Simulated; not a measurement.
# SnSe: energies, forces and stress near the listed structure

A set of self-consistent runs on SnSe under further strains and shifts, swapped elements, distortions that keep the symmetry, to map its energy surface near the listed cell.

The COD cell was measured well above room temperature, so it is larger than a cold one.

Program: an electronic-structure code. Level of theory: DFT PBEsol, scalar-relativistic, plane waves, PAW. These are calculated values, not measurements.

1 further run of the same task is left out (set aside as unsound or not needed).

## 1. The starting structure

It takes space group Cmcm (No. 63, orthorhombic). Conventional cell: a = 4.310 Å, b = 11.705 Å, c = 4.318 Å, α = 90.00°, β = 90.00°, γ = 90.00°. Around Sn (site symmetry m2m) lie 5 Se at 2.76 to 3.06 Å. Se (site symmetry m2m) has 5 Sn at 2.76 to 3.06 Å as nearest neighbours.

As a file:

```cif
data_structure
_symmetry_space_group_name_H-M 'P 1'
_symmetry_Int_Tables_number 1
_cell_length_a 6.2366
_cell_length_b 6.2366
_cell_length_c 4.3180
_cell_angle_alpha 90.000
_cell_angle_beta 90.000
_cell_angle_gamma 139.571
_cell_volume 108.92
loop_
_atom_site_label
_atom_site_type_symbol
_atom_site_fract_x
_atom_site_fract_y
_atom_site_fract_z
_atom_site_occupancy
Sn1 Sn 0.88000 0.12000 0.25000 1
Sn2 Sn 0.12000 0.88000 0.75000 1
Se1 Se 0.64400 0.35600 0.25000 1
Se2 Se 0.35600 0.64400 0.75000 1
```

The structure comes from the Crystallography Open Database.

## 2. A change within a subgroup

The change: strain xx, yy, zz, yz, xz, xy = +2.8, +5.4, +6.2, +0.0, +0.0, -0.9 %; atoms moved by 0.15 Å root mean square, at most 0.17 Å.

input.yaml reads:

```yaml
crystal:
  lattice:
    - [2.26872455, -6.186485025, 0.0]
    - [2.16010215, 6.146488225, 0.0]
    - [0.0, 0.0, 4.583557]
  atoms:
    - { symbol: Sn, position: [0.8988733269, 0.1179424318, 0.25] }
    - { symbol: Sn, position: [0.1011266731, 0.8820575682, 0.75] }
    - { symbol: Se, position: [0.6292124119, 0.3701486207, 0.25] }
    - { symbol: Se, position: [0.3707875881, 0.6298513793, 0.75] }
basis:
  ecutwfc: 420
kpoints:
  mp_grid: { grid: [8, 8, 6] }
hamiltonian:
  xc: pbesol
scf:
  occupations: { method: gaussian, width: 0.05 }
output:
  forces: true
  stress: true
  eigenvalues: true
```

What it wrote, cut to the lines that bear on the results:

```text
Warning: RAYON_NUM_THREADS=1 ignored (pool sized by the plan → 1); use --threads N
[...]
Pseudopotentials: kind: paw
Pseudopotential: Sn, paw, valence charge 14, recommended cutoff 420 eV (normal), Sn.paw
Pseudopotential: Se, paw, valence charge 16, recommended cutoff 420 eV (normal), Se.paw
Functional definition: PBEsol
[...]
Crystal: 4 atoms, lattice volume = 125.168 Å³
Basis set: ecut = 420 eV, 2455 PW (Γ), exchange–correlation on 90×90×64 points (8 copies of the dense FFT grid, shifted against one another)
Bands: 36, of which v1, the nominal top of the filled ones, is band 30 counted from 1 (29 counted from 0)
Symmetry: 4 space group operations
Space group: P21/m (ITA 11), of the structure as read, at distance tolerance 5.0e-5 Å
k-points: 136 of 384
[...]
SCF iter   1: F=—  HF=-22748.610394 eV  |F-HF|=—  |Δ(HF+E_count)|=         —  Δρ=2.50e-3  dr2=1.30e-2  ethr=1.77e-3  ⟨swp⟩=7.3  Hψ=19942  notcnv=0
[...]
SCF iter   7: F=-22748.604764 eV  HF=-22748.604764 eV  |F-HF|=1.02e-8  |Δ(HF+E_count)|=   2.46e-8  Δρ=4.02e-6  dr2=3.03e-8  ethr=1.67e-10  ⟨swp⟩=8.3  Hψ=20370  notcnv=0
[...]
SCF converged after 7 iterations
Free energy (F): -22748.604764 eV
[...]
E sigma→0 (E₀):  -22748.604764 eV
Entropy (-TS):   -0.000000 eV (-0.000 meV/atom)
Fermi energy:    6.745395 eV
[...]
--- Forces (eV/Å), atoms counted from 1 ---
  atom   1  Sn     0.04917527     0.84287362     0.00000000
  atom   2  Sn    -0.04917527    -0.84287362    -0.00000000
  atom   3  Se     0.08823354    -0.53120712    -0.00000000
  atom   4  Se    -0.08823354     0.53120712     0.00000000
[...]
--- Stress (GPa, compression-positive) ---
       -8.588835       0.304285       0.000000
        0.304285      -8.299229      -0.000000
        0.000000      -0.000000      -8.111227
  P = ⅓ Tr σ = -8.3331 GPa (-83.331 kbar)
--- Band table (eV; the first three rows and the last of 136) ---
[...]
```

Run time: 41 s. Hardware: 1 thread of an Arm CPU, shared host; peak memory 0.67 GiB.

Sizes of the forces (eV/Å): Sn1 0.84, Sn2 0.84, Se3 0.54, Se4 0.54.

## 3. One element swapped, cell strained: Se → Te, first probe

Against the listed cell: Te takes all sites of Se, and lengths are scaled by 1.042 as a first guess of the size; strain xx, yy, zz, yz, xz, xy = +7.5, -0.3, -2.6, +0.0, +0.0, +0.0 %; atoms moved by 0.25 Å root mean square, at most 0.29 Å.

input.yaml reads:

```yaml
crystal:
  lattice:
    - [2.4141908694, -6.0777041548, 0.0]
    - [2.4141908694, 6.0777041548, 0.0]
    - [0.0, 0.0, 4.3808362696]
  atoms:
    - { symbol: Sn, position: [0.8628288908, 0.1371711092, 0.25] }
    - { symbol: Sn, position: [0.1371711092, 0.8628288908, 0.75] }
    - { symbol: Te, position: [0.6688498488, 0.3311501512, 0.25] }
    - { symbol: Te, position: [0.3311501512, 0.6688498488, 0.75] }
basis:
  ecutwfc: 420
kpoints:
  mp_grid: { grid: [4, 4, 4] }
hamiltonian:
  xc: pbesol
scf:
  occupations: { method: gaussian, width: 0.1 }
output:
  forces: true
  stress: true
  eigenvalues: true
```

What it wrote, cut to the lines that bear on the results:

```text
[...]
SCF converged after 6 iterations
Free energy (F): -25700.526196 eV
[...]
E sigma→0 (E₀):  -25700.526068 eV
Entropy (-TS):   -0.000256 eV (-0.064 meV/atom)
Fermi energy:    8.898099 eV
[...]
--- Forces (eV/Å), atoms counted from 1 ---
  atom   1  Sn     0.00000000    -7.01312780    -0.00000000
  atom   2  Sn     0.00000000     7.01312780     0.00000000
  atom   3  Te     0.00000000     7.74808950     0.00000000
  atom   4  Te     0.00000000    -7.74808950    -0.00000000
[...]
--- Stress (GPa, compression-positive) ---
       -2.413531      -0.000000       0.000000
       -0.000000      41.695073       0.000000
        0.000000       0.000000      -0.847523
  P = ⅓ Tr σ = 12.8113 GPa (128.113 kbar)
--- Band table (eV; the first three rows and the last of 21) ---
[...]
```

Wall time 8 s (1 thread of an Arm CPU, shared host); peak memory 0.4 GiB.

## 4. One element swapped, cell strained: Se → Te

Changes to input.yaml since step 3:

```diff
@@ -13,3 +13,3 @@
 kpoints:
-  mp_grid: { grid: [4, 4, 4] }
+  mp_grid: { grid: [8, 8, 8] }
 hamiltonian:
@@ -17,3 +17,3 @@
 scf:
-  occupations: { method: gaussian, width: 0.1 }
+  occupations: { method: gaussian, width: 0.02 }
 output:
```

What it wrote, cut to the lines that bear on the results:

```text
Warning: RAYON_NUM_THREADS=1 ignored (pool sized by the plan → 1); use --threads N
[...]
[... 2 set-up lines as earlier in the session ...]
Pseudopotential: Te, paw, valence charge 16, recommended cutoff 420 eV (normal), Te.paw
[... 1 set-up line as earlier in the session ...]
[...]
Crystal: 4 atoms, lattice volume = 128.558 Å³
Basis set: ecut = 420 eV, 2479 PW (Γ), exchange–correlation on 90×90×60 points (8 copies of the dense FFT grid, shifted against one another)
Bands: 36, of which v1, the nominal top of the filled ones, is band 30 counted from 1 (29 counted from 0)
Symmetry: 8 space group operations
Space group: Cmcm (ITA 63), of the structure as read, at distance tolerance 5.0e-5 Å
k-points: 105 of 512
[...]
SCF iter   1: F=—  HF=-25700.511761 eV  |F-HF|=—  |Δ(HF+E_count)|=         —  Δρ=2.82e-3  dr2=2.07e-2  ethr=1.77e-3  ⟨swp⟩=8.7  Hψ=17396  notcnv=0
[...]
SCF iter   6: F=-25700.507639 eV  HF=-25700.507639 eV  |F-HF|=9.08e-9  |Δ(HF+E_count)|=   1.84e-6  Δρ=6.87e-6  dr2=6.09e-8  ethr=1.67e-10  ⟨swp⟩=9.8  Hψ=20968  notcnv=0
[...]
SCF converged after 6 iterations
Free energy (F): -25700.507639 eV
[...]
E sigma→0 (E₀):  -25700.507631 eV
Entropy (-TS):   -0.000016 eV (-0.004 meV/atom)
Fermi energy:    8.778914 eV
[...]
--- Forces (eV/Å), atoms counted from 1 ---
  atom   1  Sn     0.00000000    -7.00197267    -0.00000000
  atom   2  Sn     0.00000000     7.00197267     0.00000000
  atom   3  Te     0.00000000     7.69497827     0.00000000
  atom   4  Te     0.00000000    -7.69497827    -0.00000000
[...]
--- Stress (GPa, compression-positive) ---
       -2.392683       0.000000       0.000000
        0.000000      41.384605       0.000000
        0.000000       0.000000      -0.599171
  P = ⅓ Tr σ = 12.7976 GPa (127.976 kbar)
--- Band table (eV; the first three rows and the last of 105) ---
[...]
```

Run time: 37 s. Hardware: 1 thread of an Arm CPU, shared host; peak memory 0.6 GiB.

## 5. One element swapped, cell strained: Sn → Pb, first probe

Against the listed cell: Pb takes all sites of Sn, and lengths are scaled by 1.016 as a first guess of the size; strain xx, yy, zz, yz, xz, xy = +3.4, +1.8, +2.0, +0.0, +0.0, +0.0 %; atoms moved by 0.10 Å root mean square, at most 0.11 Å.

input.yaml reads:

```yaml
crystal:
  lattice:
    - [2.2640537168, -6.0521392146, 0.0]
    - [2.2640537168, 6.0521392146, 0.0]
    - [0.0, 0.0, 4.4760453354]
  atoms:
    - { symbol: Pb, position: [0.8722410228, 0.1277589772, 0.25] }
    - { symbol: Pb, position: [0.1277589772, 0.8722410228, 0.75] }
    - { symbol: Se, position: [0.6347384564, 0.3652615436, 0.25] }
    - { symbol: Se, position: [0.3652615436, 0.6347384564, 0.75] }
basis:
  ecutwfc: 420
kpoints:
  mp_grid: { grid: [4, 4, 4] }
hamiltonian:
  xc: pbesol
scf:
  occupations: { method: gaussian, width: 0.1 }
output:
  forces: true
  stress: true
  eigenvalues: true
```

What it wrote, cut to the lines that bear on the results:

```text
[...]
SCF converged after 7 iterations
Free energy (F): -34360.063273 eV
[...]
E sigma→0 (E₀):  -34360.063273 eV
Fermi energy:    7.809794 eV
[...]
--- Forces (eV/Å), atoms counted from 1 ---
  atom   1  Pb     0.00000000     0.36783765     0.00000000
  atom   2  Pb     0.00000000    -0.36783765     0.00000000
  atom   3  Se     0.00000000    -0.28090479     0.00000000
  atom   4  Se     0.00000000     0.28090479     0.00000000
[...]
--- Stress (GPa, compression-positive) ---
       -5.799039       0.000000       0.000000
        0.000000      -3.608059       0.000000
        0.000000       0.000000      -4.021524
  P = ⅓ Tr σ = -4.4762 GPa (-44.762 kbar)
--- Band table (eV; the first three rows and the last of 21) ---
[...]
```

It took 7 s on 1 thread of an Arm CPU, shared host; peak memory 0.4 GiB.

## 6. One element swapped, cell strained: Sn → Pb

Changes to input.yaml since step 5:

```diff
@@ -13,3 +13,3 @@
 kpoints:
-  mp_grid: { grid: [4, 4, 4] }
+  mp_grid: { grid: [6, 6, 6] }
 hamiltonian:
@@ -17,3 +17,3 @@
 scf:
-  occupations: { method: gaussian, width: 0.1 }
+  occupations: { method: gaussian, width: 0.02 }
 output:
@@ -22 +22,2 @@
   eigenvalues: true
+  populations: true
```

What it wrote, cut to the lines that bear on the results:

```text
Warning: RAYON_NUM_THREADS=1 ignored (pool sized by the plan → 1); use --threads N
[...]
[... 1 set-up line as earlier in the session ...]
Pseudopotential: Pb, paw, valence charge 14, recommended cutoff 420 eV (normal), Pb.paw
[... 2 set-up lines as earlier in the session ...]
[...]
Crystal: 4 atoms, lattice volume = 122.665 Å³
Basis set: ecut = 420 eV, 2405 PW (Γ), exchange–correlation on 90×90×60 points (8 copies of the dense FFT grid, shifted against one another)
Bands: 36, of which v1, the nominal top of the filled ones, is band 30 counted from 1 (29 counted from 0)
[... 2 set-up lines as earlier in the session ...]
k-points: 52 of 216
[...]
SCF iter   1: F=—  HF=-34360.062040 eV  |F-HF|=—  |Δ(HF+E_count)|=         —  Δρ=2.61e-3  dr2=1.62e-2  ethr=1.77e-3  ⟨swp⟩=7.8  Hψ=7814  notcnv=0
[...]
SCF iter   6: F=-34360.055133 eV  HF=-34360.055133 eV  |F-HF|=6.13e-8  |Δ(HF+E_count)|=   4.71e-8  Δρ=8.80e-6  dr2=9.28e-8  ethr=1.67e-10  ⟨swp⟩=9.2  Hψ=8619  notcnv=0
[...]
SCF converged after 6 iterations
Free energy (F): -34360.055133 eV
[...]
E sigma→0 (E₀):  -34360.055133 eV
Fermi energy:    7.778081 eV
[...]
--- Forces (eV/Å), atoms counted from 1 ---
  atom   1  Pb     0.00000000     0.36679501     0.00000000
  atom   2  Pb     0.00000000    -0.36679501     0.00000000
  atom   3  Se     0.00000000    -0.23472330     0.00000000
  atom   4  Se     0.00000000     0.23472330     0.00000000
[...]
--- Stress (GPa, compression-positive) ---
       -5.784900       0.000000       0.000000
        0.000000      -3.370905       0.000000
        0.000000       0.000000      -3.998156
  P = ⅓ Tr σ = -4.3847 GPa (-43.847 kbar)
--- Band table (eV; the first three rows and the last of 52) ---
[...]
--- Löwdin populations: 4 sites ---
  site symbol       q [e]
     0     Pb     13.5645
     1     Pb     13.5645
     2     Se     16.3791
     3     Se     16.3791
  spilling = 0.001878 (of n_electrons = 60.000000)
```

It took 20 s on 1 thread of an Arm CPU, shared host; peak memory 0.46 GiB.

Per atom:

```
atom  Löwdin electrons
 Pb1             13.56
 Pb2             13.56
 Se3             16.38
 Se4             16.38
```

## 7. A change within the space group

What differs from the listed cell: strain xx, yy, zz, yz, xz, xy = +0.5, +1.3, -0.6, +0.0, +0.0, +0.0 %; atoms moved by 0.15 Å root mean square, at most 0.17 Å.

input.yaml reads:

```yaml
crystal:
  lattice:
    - [2.16592585, -5.9262415, 0.0]
    - [2.16592585, 5.9262415, 0.0]
    - [0.0, 0.0, 4.29135794]
  atoms:
    - { symbol: Sn, position: [0.8912410329, 0.1087589671, 0.25] }
    - { symbol: Sn, position: [0.1087589671, 0.8912410329, 0.75] }
    - { symbol: Se, position: [0.6582158183, 0.3417841817, 0.25] }
    - { symbol: Se, position: [0.3417841817, 0.6582158183, 0.75] }
basis:
  ecutwfc: 420
kpoints:
  mp_grid: { grid: [8, 8, 6] }
hamiltonian:
  xc: pbesol
scf:
  occupations: { method: gaussian, width: 0.05 }
output:
  forces: true
  stress: true
  eigenvalues: true
```

What it wrote, cut to the lines that bear on the results:

```text
Warning: RAYON_NUM_THREADS=1 ignored (pool sized by the plan → 1); use --threads N
[...]
[... 4 set-up lines as earlier in the session ...]
[...]
Crystal: 4 atoms, lattice volume = 110.166 Å³
Basis set: ecut = 420 eV, 2167 PW (Γ), exchange–correlation on 90×90×60 points (8 copies of the dense FFT grid, shifted against one another)
Bands: 36, of which v1, the nominal top of the filled ones, is band 30 counted from 1 (29 counted from 0)
[... 1 set-up line as earlier in the session ...]
Space group: Cmcm (ITA 63), of the structure as read, at distance tolerance 4.8e-5 Å
k-points: 84 of 384
[...]
SCF iter   1: F=—  HF=-22749.451225 eV  |F-HF|=—  |Δ(HF+E_count)|=         —  Δρ=2.86e-3  dr2=1.56e-2  ethr=1.77e-3  ⟨swp⟩=7.0  Hψ=12374  notcnv=0
[...]
SCF iter   7: F=-22749.444921 eV  HF=-22749.444921 eV  |F-HF|=7.52e-9  |Δ(HF+E_count)|=   1.30e-7  Δρ=2.55e-6  dr2=6.33e-9  ethr=1.67e-10  ⟨swp⟩=5.0  Hψ=10058  notcnv=0
[...]
SCF converged after 7 iterations
Free energy (F): -22749.444921 eV
[...]
E sigma→0 (E₀):  -22749.444921 eV
Fermi energy:    8.404979 eV
[...]
--- Forces (eV/Å), atoms counted from 1 ---
  atom   1  Sn     0.00000000     0.69987762     0.00000000
  atom   2  Sn     0.00000000    -0.69987762     0.00000000
  atom   3  Se     0.00000000     0.24732723     0.00000000
  atom   4  Se     0.00000000    -0.24732723     0.00000000
[...]
--- Stress (GPa, compression-positive) ---
       -5.230486       0.000000       0.000000
        0.000000      -2.725032       0.000000
        0.000000       0.000000      -4.356676
  P = ⅓ Tr σ = -4.1041 GPa (-41.041 kbar)
--- Band table (eV; the first three rows and the last of 84) ---
[...]
```

It took 26 s on 1 thread of an Arm CPU, shared host; peak memory 0.52 GiB.

## 8. Results

| step | case | energy (meV/atom) | pressure (GPa) | largest force (eV/Å) | gap on the mesh (eV) |
| --- | --- | --- | --- | --- | --- |
|  | listed cell, run earlier | 0 | -3.3 | 0.34 | 0.28 |
| 2 | a change within a subgroup | +252.1 | -8.3 | 0.84 | 0.26 |
| 4 | one element swapped, cell strained: Se → Te | n/a | 12.8 | 7.69 | 0.06 |
| 6 | one element swapped, cell strained: Sn → Pb | n/a | -4.4 | 0.37 | 1.07 |
| 7 | a change within the space group | +42.1 | -4.1 | 0.70 | 0.55 |

Energies are counted from the listed cell, with the smearing taken to zero. Other atoms or functionals have another zero of energy (n/a). 

In words: At the listed geometry the pressure is -3.3 GPa and the largest force 0.34 eV/Å: not this functional's equilibrium. The comparable points lie above the listed cell. The costliest is step 2, at 252 meV/atom. Among the distorted cells of the listed formula and level the largest force, 0.84 eV/Å, comes in step 2, shared by 2 atoms. Among the distorted cells of the listed formula and level the gap runs from 0.26 eV to 0.55 eV. Spin-orbit coupling is left out, which matters for the bands of Pb, Te.

The gaps are Kohn-Sham values of a semilocal functional, not quasiparticle or optical gaps. Such gaps usually fall short of the measured ones; spin-orbit coupling, left out here, narrows gaps with Pb, Te, so the two errors partly cancel.
